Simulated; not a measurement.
## Field gradients of Mg5Rh2 from run to run

Cell of run 1: a COD entry, atoms as given.

Space group P6_3/mmc (No. 194); a = 8.5360, c = 8.0250 Å, γ = 120.00°.

| site | Wyckoff | site symmetry | x | y | z |
| --- | --- | --- | --- | --- | --- |
| Mg1 | 2a | -3m. | 0.0000 | 0.0000 | 0.0000 |
| Mg3 | 6h | mm2 | 0.4670 | 0.9340 | 0.2500 |
| Mg9 | 12k | .m. | 0.1960 | 0.3920 | 0.9390 |
| Rh21 | 2d | -6m2 | 0.3333 | 0.6667 | 0.7500 |
| Rh23 | 6h | mm2 | 0.1200 | 0.2400 | 0.2500 |

One atom of each set is listed.

Relaxed positions (PBE, cell held):

Mg1 (0.0000, 0.0000, 0.0000)
Mg3 (0.4593, 0.9187, 0.2500)
Mg9 (0.1917, 0.3834, 0.9371)
Rh21 (0.3333, 0.6667, 0.7500)
Rh23 (0.1213, 0.2426, 0.2500)

All runs are DFT with the program (plane waves and PAW, scalar-relativistic unless spin–orbit coupling is named, Γ-centred meshes, Fermi–Dirac smearing where given) in this cell.

Run 1: PBE, atoms as given; 420 eV, 5×5×4 k-points, smearing 0.05 eV.
Run 2: PBE, atoms relaxed; 420 eV, 5×5×4 k-points, smearing 0.05 eV.
Run 3: r2SCAN, at the relaxed atoms; 500 eV, 5×5×4 k-points, smearing 0.05 eV.

```
run  Mg1 V_zz (η)  Mg3 V_zz (η)  Mg9 V_zz (η)  Rh21 V_zz (η)  Rh23 V_zz (η)
  1  -1.44 (0.00)  -2.92 (0.58)  -1.56 (0.58)   -2.53 (0.00)   -7.19 (0.36)
  2  -1.40 (0.00)  -3.23 (0.46)  -1.41 (0.68)   -1.44 (0.00)   -6.65 (0.23)
  3             ?             ?             ?              ?              ?
```

V_zz in 10²¹ V/m².

Question: Estimate the row of run 3.

Answer: Mg1: -1.29 (0.00); Mg3: -3.29 (0.44); Mg9: -1.39 (0.64); Rh21: -1.09 (0.00); Rh23: -7.47 (0.29). It lies nearest to run 2, from whose tensors on these sites it differs by 0.82 at most (largest principal value of the difference, on Rh23). Taken one at a time, the positions of the atoms (as given or relaxed) move the tensors on these sites by up to 1.09 (largest principal value of the change, on Rh21), the functional (r2SCAN with its higher cutoff) by 0.82 (Rh23). Without a gap such differences can lie within the error of the k-mesh, so this order isn't firm.

Without spin–orbit coupling (the program notes it for Rh) the gradients can shift by some per cent, and by up to a factor of two, as the program warns. With these PAW files V_zz is typically within 2 to 3 % of all-electron values, but misses above 10 % occur on Rh. In runs 1, 2, 3 there is no gap above 0.1 eV, so the gradients can move by 10 % or more with the k-mesh. In run 1 the atoms aren't at the calculated equilibrium (largest force 0.47 eV/Å).

Run times: 3 timed runs behind this (inputs of 28 atoms) took 70 s to 3 min of wall time each, on 4 threads of Arm Neoverse N1. Launch command: `dft run input.yaml --threads 4 --pin off --max-ram 8192MiB --backend cpu --events-out ev --progress --plain --runs-dir out`. The hosts were shared, so the times are rough. The program was a development build.
